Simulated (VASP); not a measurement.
Wanted: the native input for a VASP 6.6.1 run.

| Item | Value |
| --- | --- |
| Task | electric field gradients |
| Functional | PBEsol |
| Potentials or basis | VASP PAW PBE potentials, release 64 (Li, Ta, O) |
| Cutoff | 500 eV |
| k mesh | 5 × 5 × 5 |
| Occupations | fermi-dirac, width 0.02 eV |
| Spin | no spin polarisation |
| Further INCAR settings | ALGO = Normal; EDIFF = 1e-07 |

The structure of LiTaO3 lies in POSCAR:

```
LiTaO3
1.0
    2.5770000000      1.4878316437      4.5943333333
   -2.5770000000      1.4878316437      4.5943333333
    0.0000000000     -2.9756632874      4.5943333333
Li Ta O
2 2 6
Direct
    0.2808000000      0.2808000000      0.2808000000
    0.7808000000      0.7808000000      0.7808000000
    0.0009000000      0.0009000000      0.0009000000
    0.5009000000      0.5009000000      0.5009000000
    0.1192700000      0.3637000000      0.7264300000
    0.7264300000      0.1192700000      0.3637000000
    0.3637000000      0.7264300000      0.1192700000
    0.2264300000      0.8637000000      0.6192700000
    0.8637000000      0.6192700000      0.2264300000
    0.6192700000      0.2264300000      0.8637000000
```

These files were run (other wordings do the same):

INCAR

```
SYSTEM = LiTaO3
PREC = Accurate ; ENCUT = 500
EDIFF = 1E-7 ; ISMEAR = -1
SIGMA = 0.02 ; LREAL = .False.
LASPH = .True. ; NELM = 80
ALGO = Normal ; ISIF = 2
LWAVE = .False. ; LCHARG = .False.
GGA = PS ; LEFG = .True.
```

KPOINTS

```
regular mesh
0
Gamma
  5 5 5
  0 0 0
```

Potentials or basis: VASP PAW PBE potentials, release 64 (Li, Ta, O).

Command:

```sh
$ cat potpaw_PBE.64/Li/POTCAR potpaw_PBE.64/Ta/POTCAR potpaw_PBE.64/O/POTCAR > POTCAR
$ mpirun -np 1 vasp_std > vasp.out
```

It gave:

| Item | Value |
| --- | --- |
| Pressure | 0.3 GPa |
| Largest force | 0.314 eV/Å |
| Band gap on the k mesh | 3.76 eV, indirect (least direct gap 3.78 eV) |

Caveat: the PAW data sets were made with another functional, which shifts forces and pressure a little; spin-orbit coupling is left out, which moves the levels of the heavy elements; an odd mesh through Γ misses points on the zone boundary, where band edges often lie.

Wall time 42 s on 1 thread of Intel(R) Xeon(R) 6975P-C (Granite Rapids), with other jobs on the host, peak memory 0.26 GiB.
